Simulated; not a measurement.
# AlInSb2: a jump of In

Theory: DFT PBEsol, scalar-relativistic, plane waves, PAW. Run with 420 eV cutoff, 3×3×3 k-mesh, Gaussian smearing of 0.02 eV, no spin polarisation.

In a supercell of 16 host sites, interstitial In hops to an equivalent place, moving 4.14 Å between the relaxed ends. Climbing-image nudged elastic band at fixed cell with images 0 (start) to 6 (end), the path measured over all atoms, converged to 0.05 eV/Å; the order of the saddle wasn't checked, and the small cell leaves errors of about a tenth of an eV.

A cell with an odd number of electrons and no spin polarisation is a metal by construction and may be lower with spin. Spin-orbit coupling is left out, which matters for the bands and energies of heavy elements.

Start:

```xyz
17
Lattice="4.4775 -4.4775 -6.3307 4.4775 4.4775 6.3307 -4.4775 -4.4775 6.3307" Properties=species:S:1:pos:R:3 pbc="T T T"
Al    4.4647   -0.1109   -0.0853
Al   -0.0127    0.0874    6.2464
Al   -0.0109   -0.0348    0.0307
Al   -0.0109   -4.4605    0.0319
In    2.2226   -2.2491    3.1805
In    2.4746    2.2287    3.0046
In   -2.2404   -2.2491    3.1753
In    1.9789   -2.2490   -3.3272
Sb    4.4667   -2.2501    1.5340
Sb   -0.0123   -2.2506    7.4544
Sb   -0.0074   -2.2474    1.5043
Sb   -0.0117   -6.7256    1.4320
Sb    2.3077   -4.5006    4.8225
Sb    2.3081    0.0022    4.8229
Sb   -2.3315   -4.4990    4.8197
Sb    2.1456   -4.4771   -1.5105
In    4.4647   -2.2507   -1.8225
```

Atom 17 jumps to (6.704, -4.465, -4.508) Å.

Task: Give the energy along the band and the structure at its top.

Result:
```tsv
image	path (Å)	E − E(0) (eV)	In x (Å)	In y (Å)	In z (Å)	force on In (eV/Å)
0	0.00	0.000	4.465	-2.251	-1.823	0.01
1	1.14	0.157	4.493	-2.674	-2.045	0.38
2	2.29	0.715	4.519	-3.537	-2.632	0.01
3	3.58	0.518	4.556	-4.194	-3.008	0.08
4	4.87	0.560	4.921	-4.433	-3.395	0.20
5	6.16	0.560	5.916	-4.442	-4.058	0.94
6	7.45	0.000	6.704	-4.465	-4.508	0.01
```

Barrier 0.72 eV. Image 2:
```xyz
17
Lattice="4.4775 -4.4775 -6.3307 4.4775 4.4775 6.3307 -4.4775 -4.4775 6.3307" Properties=species:S:1:pos:R:3 pbc="T T T"
Al    4.5061   -0.3866   -0.3413
Al   -0.0090   -0.0744    6.2814
Al    0.0348    0.1946   -0.0829
Al    0.0397   -3.8618    0.4325
In    2.4316   -2.2034    3.3072
In    2.5489    2.1222    2.9874
In   -2.3698   -2.2061    3.2976
In    2.0522   -2.3081   -3.4258
Sb    4.5014   -2.3487    1.4265
Sb    0.0221   -2.5120    7.3539
Sb    0.0324   -1.6307    1.8896
Sb    0.0715   -6.3926    1.2273
Sb    2.3451   -4.6205    4.7191
Sb    2.5389   -0.0190    5.1193
Sb   -2.2844   -4.6243    4.7061
Sb    1.9663   -4.4510   -1.2825
In    4.5190   -3.5370   -2.6315
```

Cost: 1 run of about 69 core-minutes, on Oxide Virtual Turin-like Processor (Zen 5) (shared hosts).